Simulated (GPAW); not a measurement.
# Ag (Fm-3m) in GPAW: further runs

One crystal, Ag, is run at these levels: r2SCAN, revPBE, AM05, PBE; tasks: band structure, equation of state, elastic constants.

All numbers are computed with GPAW 26.7.0; they aren't measurements. Logs are shortened: lines on timing, memory, paths and dates and some standing lists are left out, and cuts for length are marked. The log counts tension as positive stress, the text compression.

## Step 1: Starting point

The structure is cubic, space group Fm-3m (No. 225). The conventional cell has a = 4.085 Å, b = 4.085 Å, c = 4.085 Å, α = 90.00°, β = 90.00°, γ = 90.00°. Around Ag (site symmetry m-3m) lie 12 Ag at 2.89 Å.

## Step 2: Band structure, r2SCAN, spin-orbit coupling, no magnetisation

File run.py:

```python
import numpy as np
from ase import Atoms
from ase.dft.bandgap import bandgap
from ase.io import write
from ase.units import GPa
from gpaw import GPAW, PW
from gpaw.spinorbit import soc_eigenstates

atoms = Atoms(['Ag'],
              cell=[[0.0, 2.04275, 2.04275],
                    [2.04275, 0.0, 2.04275],
                    [2.04275, 2.04275, 0.0]],
              scaled_positions=[[0.0, 0.0, 0.0]],
              pbc=True)

calc = GPAW(mode=PW(600),
            xc='MGGA_X_R2SCAN+MGGA_C_R2SCAN',
            kpts={'size': (11, 11, 11), 'gamma': True},
            occupations={'name': 'fermi-dirac', 'width': 0.05},
            nbands=18,
            convergence={'density': 1e-05, 'energy': 1e-05},
            maxiter=150,
            txt='gpaw.txt')
atoms.calc = calc
energy = atoms.get_potential_energy()
forces = atoms.get_forces()
stress = atoms.get_stress()
calc.write('gs.gpw')
write('result.traj', atoms)
print(f'Energy: {energy:.6f} eV')
print('Forces (eV/A):')
print(forces.round(4))
print('Stress (GPa):', (stress / GPa).round(3))
print('Fermi level:', round(calc.get_fermi_level(), 4), 'eV')
print(f'Gap: {bandgap(calc)[0]:.4f} eV, direct: {bandgap(calc, direct=True)[0]:.4f} eV')

path = atoms.cell.bandpath('GXWKGLUWLK,UX', npoints=60, eps=1e-4)
bs_calc = calc.fixed_density(kpts=path, symmetry='off', nbands=26,
                             convergence={'bands': 'CBM+6.0', 'eigenstates': 1e-6}, txt='bands.txt')
bs = bs_calc.band_structure()
bs.write('bs.json')
print(f'Gap on the path: {bandgap(bs_calc)[0]:.4f} eV')

soc = soc_eigenstates(bs_calc, theta=90, phi=45, ignore_xc_potential=True)
np.savetxt('soc_bands.dat', soc.eigenvalues(), fmt='%.4f')
mesh = soc_eigenstates('gs.gpw', theta=90, phi=45, ignore_xc_potential=True)
np.savetxt('soc_mesh.dat', mesh.eigenvalues(), fmt='%.4f')
print('Fermi level with spin-orbit coupling:', round(mesh.fermi_level, 4), 'eV')
```

Potentials or basis: GPAW PAW data sets (gpaw-data 1.2.1), pw.

Launch:

```console
$ OMP_NUM_THREADS=1 python run.py
```

gpaw.txt:

```text
__  _  _
 | _ |_)|_||  |
 |__||  | ||/\| - 26.7.0

Input parameters:
  mode=PW(ecut=600.0),
  convergence={'density': 1e-05, 'energy': 1e-05},
  kpts=MonkhorstPack(size=(11, 11, 11), gamma=True),
  maxiter=150,
  nbands=18,
  occupations=Occupations(name='fermi-dirac', width=0.05),
  xc=XC(name='MGGA_X_R2SCAN+MGGA_C_R2SCAN')

Diagonalizing LCAO Hamiltonian
Converting LCAO to pw mode

       Ag

Atoms  # Å, Bohr magnetons
|   | symbol |        x |        y |        z |    initial magnetic moments |
|---|--------|----------|----------|----------|-----------------------------|
| 0 |     Ag | 0.000000 | 0.000000 | 0.000000 | ( 0.0000,  0.0000,  0.0000) |

Unit cell  # Å
| periodic |        x |        y |        z |  lengths |    angles |
|----------|----------|----------|----------|----------|-----------|
|      yes | 0.000000 | 2.042750 | 2.042750 | 2.888885 | 60.000000 |
|      yes | 2.042750 | 0.000000 | 2.042750 | 2.888885 | 60.000000 |
|      yes | 2.042750 | 2.042750 | 0.000000 | 2.888885 | 60.000000 |

Number of symmetries: 48
Symmetry operations  # r_c * U_cc + t_c -> r_c
|    | kind |            matrix            |
|----|------|------------------------------|
|  0 |  σ   |  1, 0, 0,  1, 0,-1,  1,-1, 0 |
|  1 |  C2  |  1, 0, 0,  1,-1, 0,  1, 0,-1 |
|  2 |  E   |  1, 0, 0,  0, 1, 0,  0, 0, 1 |
|  3 |  σ   |  1, 0, 0,  0, 0, 1,  0, 1, 0 |
|  4 |  C4  |  1, 0,-1,  1, 0, 0,  1,-1, 0 |
|  5 |  S6  |  1, 0,-1,  1,-1, 0,  1, 0, 0 |
|  6 |  σ   |  1, 0,-1,  0, 1,-1,  0, 0,-1 |
|  7 |  C3  |  1, 0,-1,  0, 0,-1,  0, 1,-1 |
|  8 |  S6  |  1,-1, 0,  1, 0, 0,  1, 0,-1 |
|  9 |  C4  |  1,-1, 0,  1, 0,-1,  1, 0, 0 |
| 10 |  C3  |  1,-1, 0,  0,-1, 1,  0,-1, 0 |
| 11 |  σ   |  1,-1, 0,  0,-1, 0,  0,-1, 1 |
| 12 |  σ   |  0, 1, 0,  1, 0, 0,  0, 0, 1 |
| 13 |  C4  |  0, 1, 0,  0, 1,-1, -1, 1, 0 |
| 14 |  C3  |  0, 1, 0,  0, 0, 1,  1, 0, 0 |
| 15 |  S6  |  0, 1, 0, -1, 1, 0,  0, 1,-1 |
| 16 |  C2  |  0, 1,-1,  1, 0,-1,  0, 0,-1 |
| 17 |  σ   |  0, 1,-1,  0, 1, 0, -1, 1, 0 |
| 18 |  S4  |  0, 1,-1,  0, 0,-1,  1, 0,-1 |
| 19 |  C4  |  0, 1,-1, -1, 1, 0,  0, 1, 0 |
| 20 |  C3  |  0, 0, 1,  1, 0, 0,  0, 1, 0 |
| 21 |  σ   |  0, 0, 1,  0, 1, 0,  1, 0, 0 |
| 22 |  S6  |  0, 0, 1,  0,-1, 1, -1, 0, 1 |
| 23 |  C4  |  0, 0, 1, -1, 0, 1,  0,-1, 1 |
| 24 |  S4  |  0, 0,-1,  1, 0,-1,  0, 1,-1 |
| 25 |  C3  |  0, 0,-1,  0, 1,-1,  1, 0,-1 |
| 26 |  C2  |  0, 0,-1,  0,-1, 0, -1, 0, 0 |
| 27 |  S6  |  0, 0,-1, -1, 0, 0,  0,-1, 0 |
| 28 |  S4  |  0,-1, 1,  1,-1, 0,  0,-1, 0 |
| 29 |  C4  |  0,-1, 1,  0, 0, 1, -1, 0, 1 |
| 30 |  C2  |  0,-1, 1,  0,-1, 0,  1,-1, 0 |
| 31 |  σ   |  0,-1, 1, -1, 0, 1,  0, 0, 1 |
| 32 |  C3  |  0,-1, 0,  1,-1, 0,  0,-1, 1 |
| 33 |  S6  |  0,-1, 0,  0, 0,-1, -1, 0, 0 |
| 34 |  S4  |  0,-1, 0,  0,-1, 1,  1,-1, 0 |
| 35 |  C2  |  0,-1, 0, -1, 0, 0,  0, 0,-1 |
| 36 |  C2  | -1, 1, 0,  0, 1, 0,  0, 1,-1 |
| 37 |  S6  | -1, 1, 0,  0, 1,-1,  0, 1, 0 |
| 38 |  S4  | -1, 1, 0, -1, 0, 1, -1, 0, 0 |
| 39 |  C3  | -1, 1, 0, -1, 0, 0, -1, 0, 1 |
| 40 |  S6  | -1, 0, 1,  0, 0, 1,  0,-1, 1 |
| 41 |  C2  | -1, 0, 1,  0,-1, 1,  0, 0, 1 |
| 42 |  C3  | -1, 0, 1, -1, 1, 0, -1, 0, 0 |
| 43 |  S4  | -1, 0, 1, -1, 0, 0, -1, 1, 0 |
| 44 |  C2  | -1, 0, 0,  0, 0,-1,  0,-1, 0 |
| 45 |  i   | -1, 0, 0,  0,-1, 0,  0, 0,-1 |
| 46 |  σ   | -1, 0, 0, -1, 1, 0, -1, 0, 1 |
| 47 |  C2  | -1, 0, 0, -1, 0, 1, -1, 1, 0 |

BZ-sampling:
  Number of BZ points: 1331
  Number of IBZ points: 56

  Monkhorst-Pack size: [11, 11, 11]
  Monkhorst-Pack shift: [0, 0, 0]

K-points  # in reciprocal-cell coordinates
|     |                                coordinates |     weight |
|-----|--------------------------------------------|------------|
|   0 | (  0.00000000,   0.00000000,   0.00000000) | 0.00075131 |
|   1 | (  0.09090909,   0.09090909,   0.00000000) | 0.00450789 |
|   2 | (  0.09090909,   0.09090909,   0.09090909) | 0.00601052 |
|   3 | (  0.18181818,   0.09090909,   0.09090909) | 0.00901578 |
|   4 | (  0.18181818,   0.18181818,   0.00000000) | 0.00450789 |
|   5 | (  0.18181818,   0.18181818,   0.09090909) | 0.01803156 |
|   6 | (  0.18181818,   0.18181818,   0.18181818) | 0.00601052 |
|   7 | (  0.27272727,   0.18181818,   0.09090909) | 0.01803156 |
|   8 | (  0.27272727,   0.18181818,   0.18181818) | 0.01803156 |
|   9 | (  0.27272727,   0.27272727,   0.00000000) | 0.00450789 |
| ... |                                            |            |
|  55 | (  0.45454545,   0.45454545,   0.45454545) | 0.00601052 |

Plane wave coefficients: 578
Cutoff: 600.0 eV

Spin-components: 1 (collinear spins)
Bands:           18
Projectors:      6
Spin-degeneracy: 2
Datatype:        complex128

Parallelization:
  kpt:    1
  domain: 1
  band:   1

Density:
  Valence electrons: 17.0
  Components: 1
  Grid points: [18 18 18]
  Charge: 0.0  # |e|

Potential:
  Grid points: [18 18 18]

species:
  Ag:
    name:    Silver
    Z:       47.0
    valence: 17
    core:    30
    charge:  0.0  # [|e|]
    compensation charges:
      type: gauss
      rc: 0.40  # [Å]
      lmax: 2
    cutoffs:
      filter: 2.35  # [Å]
      core: 2.19  # [Å]
    projectors
    | kind |    occ | energy [eV] | rcut [Å] |
    |------|--------|-------------|----------|
    |   5s |  1.000 |      -4.401 |    1.286 |
    |   4p |  6.000 |     -58.577 |    1.328 |
    |   5p |  0.000 |      -0.738 |    1.328 |
    |   4d | 10.000 |      -7.446 |    1.180 |
    |    s |        |      22.811 |    1.286 |
    |    d |        |      19.766 |    1.180 |

    Using partial waves for Ag as LCAO basis

Reference energy: -144597.826354  # eV

eigensolver:
  PPCG
  Converge bands: occupied
  niter=2

density mixing:
  MSR1-Mixer
  Pratt-step length: 0.05
  Maximum mixing coefficient: 0.75
  Old densities: 10
  SVD Regularization: 0.005
  Good broyden scale: 1.0
  Trust region scale: 1.0
  Backstep threshold: 4.0
  History deletion threshold: 6.0
  Fourier metric: weight=20.0, sigma=0.015

occupation numbers:
  Fermi-Dirac:
    width: 0.0500  # eV

poisson solver:
  ecut: 4800.0  # eV

xc functional:
  name: MGGA_X_R2SCAN+MGGA_C_R2SCAN with 2 nearest neighbor stencil

convergence criteria:
- Maximum integral of absolute [dens]ity change: 1e-05 electrons / valence electron
- Maximum [total energy] change in last 3 cyles: 1e-05 eV / valence electron
- Maximum integral of absolute [eigenst]ate change: 4e-08 eV^2 / valence electron
maximum number of iterations: 150

SCF iterations
|iter     | |      energy | eigst |  dens |
|---------|-|-------------|-------|-------|
|iter:   1| |  -20.760987 | -0.43 |       |
|iter:   2| |  -16.487964 | -1.78 | -1.30 |
|iter:   3| |  -16.460259 | -3.97 | -1.50 |
|iter:   4| |  -16.431912 | -3.97 | -1.62 |
|iter:   5| |  -16.434127 | -3.79 | -1.89 |
|iter:   6| |  -16.439380 | -3.91 | -2.33 |
|iter:   7| |  -16.437665 | -4.25 | -2.41 |
|iter:   8| |  -16.437485 | -5.76 | -2.78 |
|iter:   9| |  -16.437498 | -6.84 | -3.58 |
|iter:  10| |  -16.437500c| -7.44c| -3.96 |
|iter:  11| |  -16.437500c| -8.65c| -4.71 |
|iter:  12| |  -16.437500c| -9.33c| -5.81c|

Converged in 12 steps
Energy contributions relative to reference atoms: (reference = -144597.826354)

Energy contributions:
  Kinetic:           4.535157
  Coulomb:          -4.939899
  Zero:              0.151251
  External:          0.000000
  Xc:              -16.182458
  Entropy:          -0.003102
  Spinorbit:         0.000000
  ----------------------------
  Free energy:     -16.439051
  Extrapolated:    -16.437500

dipole moment: (-12.706467, -12.706467, -12.706467)  # |e|*Ang

Fermi level: 8.549
Eigenvalues  # (at kpt = [0.000, 0.000, 0.000])
| band index |      eig [eV] | occ [0-2] |
|------------|---------------|-----------|
|          0 |       -48.943 |     2.000 |
|          1 |       -48.943 |     2.000 |
|          2 |       -48.943 |     2.000 |
|          3 |         0.292 |     2.000 |
|          4 |         3.118 |     2.000 |
|          5 |         3.118 |     2.000 |
[... 10 lines left out ...]
|         16 |        34.441 |     0.000 |
|         17 |        39.801 |     0.000 |

No gap
No difference between direct/indirect transitions

Forces  # eV/Ang
|       x |       y |       z |
|---------|---------|---------|
| 0.00000 | 0.00000 | 0.00000 |  # Ag   0

Stress tensor  # eV/Ang^3
|         x |         y |         z |
|-----------|-----------|-----------|
| -0.010465 |  0.000000 |  0.000000 |
|  0.000000 | -0.010465 |  0.000000 |
|  0.000000 |  0.000000 | -0.010465 |

# Writing to gs.gpw (mode='')
```

bands.txt:

```text
Diagonalizing LCAO Hamiltonian
Converting LCAO to pw mode
convergence criteria:
- Maximum integral of absolute [eigenst]ate change: 1e-06 eV^2 / valence electron
maximum number of iterations: 150

SCF iterations
|iter     | |      energy | eigst |  dens |
|---------|-|-------------|-------|-------|
[... 63 lines left out ...]
         [0.42857143, 0.42857143, 0.64285714],
         [0.41071429, 0.41071429, 0.67857143],
         [0.39285714, 0.39285714, 0.71428571],
         [0.375     , 0.375     , 0.75      ],
         [0.625     , 0.25      , 0.625     ],
         [0.59375   , 0.1875    , 0.59375   ],
         [0.5625    , 0.125     , 0.5625    ],
         [0.53125   , 0.0625    , 0.53125   ],
         [0.5       , 0.        , 0.5       ]])),
  maxiter=150,
  nbands=26,
  occupations=Occupations(name='fermi-dirac', width=0.05),
  symmetry=Symmetry(point_group=False, time_reversal=False),
  xc=XC(name='MGGA_X_R2SCAN+MGGA_C_R2SCAN')
```

Run time: 89 s. Hardware: 1 thread of Arm Neoverse V1, shared host; peak memory 0.32 GiB.

Results:

```
Free energy             : -16.4391 eV
Pressure                : 1.7 GPa
Band gap along the path : none (metal or under the smearing width)
```

Levels at the corners of the path, in eV from the Fermi level:
```tsv
point	band 12	band 13	band 14	band 15	band 16	band 17	band 18	band 19	band 20
Γ	-5.62	-5.22	-5.22	-4.33	-4.33	-4.33	-4.33	16.52	16.52
X	-3.66	-3.47	-3.47	-3.14	-3.14	1.42	1.42	6.71	6.71
W	-5.62	-4.33	-4.33	-3.32	-3.32	5.75	5.75	6.08	6.08
K	-4.69	-4.16	-4.16	-3.58	-3.58	4.17	4.17	5.21	5.21
Γ	-5.62	-5.22	-5.22	-4.33	-4.33	-4.33	-4.33	16.52	16.52
L	-5.28	-3.66	-3.66	-3.44	-3.44	-0.63	-0.63	3.45	3.45
U	-4.69	-4.16	-4.16	-3.58	-3.58	4.17	4.17	5.21	5.21
W	-5.62	-4.33	-4.33	-3.32	-3.32	5.75	5.75	6.08	6.08
L	-5.28	-3.66	-3.66	-3.44	-3.44	-0.63	-0.63	3.45	3.45
K	-4.69	-4.16	-4.16	-3.58	-3.58	4.17	4.17	5.21	5.21
U	-4.69	-4.16	-4.16	-3.58	-3.58	4.17	4.17	5.21	5.21
X	-3.66	-3.47	-3.47	-3.14	-3.14	1.42	1.42	6.71	6.71
```

Caveat: spin-orbit coupling was added after a scalar SCF, so levels and gaps hold it while energy, forces, pressure and moments don't; this program's spin-orbit splittings come out too wide for heavy elements; the PAW data sets were made with another functional, which shifts forces and pressure a little.

## Step 3: Equation of state, revPBE

File run.py:

```python
from ase.eos import EquationOfState
from ase.io import Trajectory, read
from ase.units import GPa
from gpaw import GPAW, PW

atoms = read('Ag.xyz')

traj = Trajectory('eos.traj', 'w')
volumes, energies = [], []
for x in [0.94, 0.96, 0.98, 1.0, 1.02, 1.04, 1.06]:
    a = atoms.copy()
    a.set_cell(atoms.cell * x**(1 / 3), scale_atoms=True)
    calc = GPAW(mode=PW(600),
                xc='revPBE',
                kpts={'size': (11, 11, 11), 'gamma': True},
                occupations={'name': 'fermi-dirac', 'width': 0.05},
                nbands=18,
                convergence={'density': 1e-05, 'energy': 1e-05},
                maxiter=150,
                txt=f'eos-{x:.2f}.txt')
    a.calc = calc
    energies.append(a.get_potential_energy(force_consistent=True))
    volumes.append(a.get_volume())
    p = -a.get_stress()[:3].mean() / GPa
    calc.write(f'eos-{x:.2f}.gpw')
    traj.write(a)
    print(f'{x:.2f} {volumes[-1]:10.4f} A^3 {energies[-1]:14.6f} eV {p:9.3f} GPa', flush=True)

v0, e0, B = EquationOfState(volumes, energies, eos='birchmurnaghan').fit()
print(f'V0 = {v0:.4f} A^3, E0 = {e0:.6f} eV, B0 = {B / GPa:.2f} GPa')
```

File Ag.xyz:

```xyz
1
Lattice="0.0000000000 2.0427500000 2.0427500000 2.0427500000 0.0000000000 2.0427500000 2.0427500000 2.0427500000 0.0000000000" Properties=species:S:1:pos:R:3 pbc="T T T"
Ag     0.0000000000      0.0000000000      0.0000000000
```

Potentials or basis: the program's PAW data sets (release 1.2.1) made for this functional, pw.

Launch:

```console
$ OMP_NUM_THREADS=1 python run.py
```

Run time: 93 s. Hardware: 1 thread of Arm Neoverse V1, shared host; peak memory 0.22 GiB.

The run converged. Its results:

| Property | Result |
| --- | --- |
| Equilibrium volume | 18.39 Å³/atom (rough: see the caveat) |
| Bulk modulus | 77 GPa (rough) |

Energy against volume, from the lowest point:
```csv
volume (Å³/atom),energy (meV/atom)
16.025,99.39
16.366,68.81
16.707,44.78
17.048,26.57
17.389,13.45
17.730,4.78
18.071,0.00
```

Caveat: the minimum lies near or beyond the end of the volumes run.

## Step 4: Elastic constants, AM05, 17.05 Å³/atom

File run.py:

```python
import json
import numpy as np
import spglib
from ase.constraints import FixSymmetry
from ase.filters import FrechetCellFilter
from ase.io import read, write
from ase.optimize import BFGS
from ase.stress import full_3x3_to_voigt_6_stress, voigt_6_to_full_3x3_strain, voigt_6_to_full_3x3_stress
from ase.units import GPa
from gpaw import GPAW, PW, setup_paths

setup_paths.insert(0, '.')

atoms = read('POSCAR')

calc = GPAW(mode=PW(600),
            xc='AM05',
            kpts={'size': (11, 11, 11), 'gamma': True},
            occupations={'name': 'fermi-dirac', 'width': 0.05},
            nbands=18,
            convergence={'density': 1e-06, 'eigenstates': 1e-09},
            maxiter=150,
            txt='gpaw.txt')
atoms.calc = calc
atoms.set_constraint(FixSymmetry(atoms))
BFGS(FrechetCellFilter(atoms), trajectory='relax.traj', logfile='-').run(fmax=0.005, steps=40)
atoms.set_constraint()
energy = atoms.get_potential_energy()
forces = atoms.get_forces()
stress = atoms.get_stress()
calc.write('gs.gpw')
write('result.traj', atoms)
print('Cell:', atoms.cell.cellpar().round(4))
print(atoms.get_scaled_positions().round(5))

gpts = tuple(int(n) for n in calc.get_number_of_grid_points())
cell = atoms.cell[:].T
dataset = spglib.get_symmetry((atoms.cell[:], atoms.get_scaled_positions(), atoms.numbers), symprec=1e-4)
rotations = [cell @ w @ np.linalg.inv(cell) for w in dataset['rotations']]
strains, clamped, relaxed = [], [], []
for v in [0, 3]:
    for e in (-0.01, 0.01):
        voigt = np.zeros(6)
        voigt[v] = e
        F = voigt_6_to_full_3x3_strain(voigt)
        a = atoms.copy()
        a.set_cell(atoms.cell[:] @ F, scale_atoms=True)
        c = GPAW(mode=PW(600),
                 xc='AM05',
                 kpts={'size': (11, 11, 11), 'gamma': True},
                 occupations={'name': 'fermi-dirac', 'width': 0.05},
                 nbands=18,
                 convergence={'density': 1e-06, 'eigenstates': 1e-09},
                 maxiter=150,
                 gpts=gpts,
                 txt=f'strain-{v}{e:+.3f}.txt')
        a.calc = c
        s0 = s1 = a.get_stress() - stress
        print(v, e, 'clamped', (s0 / GPa).round(3), 'relaxed', (s1 / GPa).round(3), flush=True)
        for R in rotations:  # images under the point group
            eps = R @ (F - np.eye(3)) @ R.T
            strains.append(full_3x3_to_voigt_6_stress(eps) * [1, 1, 1, 2, 2, 2])
            for s, rows in ((s0, clamped), (s1, relaxed)):
                rows.append(full_3x3_to_voigt_6_stress(R @ voigt_6_to_full_3x3_stress(s) @ R.T))

C0, C = (np.linalg.lstsq(np.array(strains), np.array(s), rcond=None)[0].T / GPa for s in (clamped, relaxed))
print('Clamped-ion Cij (GPa):')
print(C0.round(1))
print('Relaxed-ion Cij (GPa):')
print(C.round(1))
json.dump({'clamped': C0.tolist(), 'relaxed': C.tolist()}, open('elastic.json', 'w'))
```

File POSCAR:

```
Ag
1.0
    0.0000000000      2.0427500000      2.0427500000
    2.0427500000      0.0000000000      2.0427500000
    2.0427500000      2.0427500000      0.0000000000
Ag
1
Direct
    0.0000000000      0.0000000000      0.0000000000
```

Potentials or basis: PAW data sets generated in the run's folder for this functional, pw.

Launch:

```console
$ gpaw-setup -f AM05 Ag
$ OMP_NUM_THREADS=1 python run.py
```

Run time: 4.4 min. Hardware: 1 thread of Arm Neoverse V1, shared host; peak memory 0.25 GiB.

It converged, with:

| Property | Result |
| --- | --- |
| Free energy | -3.1489 eV |
| Relaxed volume | 16.61 Å³/atom |
| Relaxed cell | a = 2.864 Å, b = 2.864 Å, c = 2.864 Å, α = 60.00°, β = 60.00°, γ = 60.00° |
| Space group after relaxing (to 0.05 Å) | Fm-3m (No. 225) |
| Pressure after relaxing | 0.0 GPa |
| Band gap on the k mesh | none (metal or under the smearing width) |
| Elastic constants C11, C12, C44 | 132, 108, 61 GPa |
| Voigt bulk modulus | 116 GPa |
| Bulk modulus (Hill) | 116 GPa |
| Shear modulus (Hill) | 32 GPa |
| Young's modulus | 89 GPa |
| Poisson's ratio (from the elastic constants) | 0.37 |

Caveat: the density grid can change from cell to cell, which puts small steps into energies and stress; elastic constants of metals need much finer meshes, so these are rough.

## Step 5: Equation of state, PBE

File run.py:

```python
from ase.eos import EquationOfState
from ase.io import Trajectory
from ase.spacegroup import crystal
from ase.units import GPa
from gpaw import GPAW

# Ag 4a
atoms = crystal(['Ag'],
                basis=[[0.0, 0.0, 0.0]],
                spacegroup=225, setting=1,  # Fm-3m
                cellpar=[4.0855, 4.0855, 4.0855, 90.0, 90.0, 90.0],
                primitive_cell=True)

traj = Trajectory('eos.traj', 'w')
volumes, energies = [], []
for x in [0.94, 0.96, 0.98, 1.0, 1.02, 1.04, 1.06]:
    a = atoms.copy()
    a.set_cell(atoms.cell * x**(1 / 3), scale_atoms=True)
    calc = GPAW(mode='lcao',
                h=0.18,
                basis='sz(dzp)',
                xc='PBE',
                kpts={'size': (11, 11, 11), 'gamma': True},
                occupations={'name': 'fermi-dirac', 'width': 0.05},
                convergence={'density': 1e-05, 'energy': 1e-05},
                maxiter=150,
                txt=f'eos-{x:.2f}.txt')
    a.calc = calc
    energies.append(a.get_potential_energy(force_consistent=True))
    volumes.append(a.get_volume())
    calc.write(f'eos-{x:.2f}.gpw')
    traj.write(a)
    print(f'{x:.2f} {volumes[-1]:10.4f} A^3 {energies[-1]:14.6f} eV', flush=True)

v0, e0, B = EquationOfState(volumes, energies, eos='birchmurnaghan').fit()
print(f'V0 = {v0:.4f} A^3, E0 = {e0:.6f} eV, B0 = {B / GPa:.2f} GPa')
```

Potentials or basis: GPAW PAW data sets (gpaw-data 1.2.1), lcao:sz(dzp).

Launch:

```console
$ OMP_NUM_THREADS=1 python run.py
```

Run time: 7.6 min. Hardware: 1 thread of Arm Neoverse V2, shared host; peak memory 0.21 GiB.

These settings aren't checked as converged: the numbers below hold their error.

What came out:

| Item | Value |
| --- | --- |
| Equilibrium volume | 17.57 Å³/atom |
| Bulk modulus | 101 GPa |
| Pressure derivative of the bulk modulus | 5.9 |

Caveat: the real-space grid adds noise to forces; the basis of atomic orbitals isn't converged, which shifts pressures, moduli and gaps.
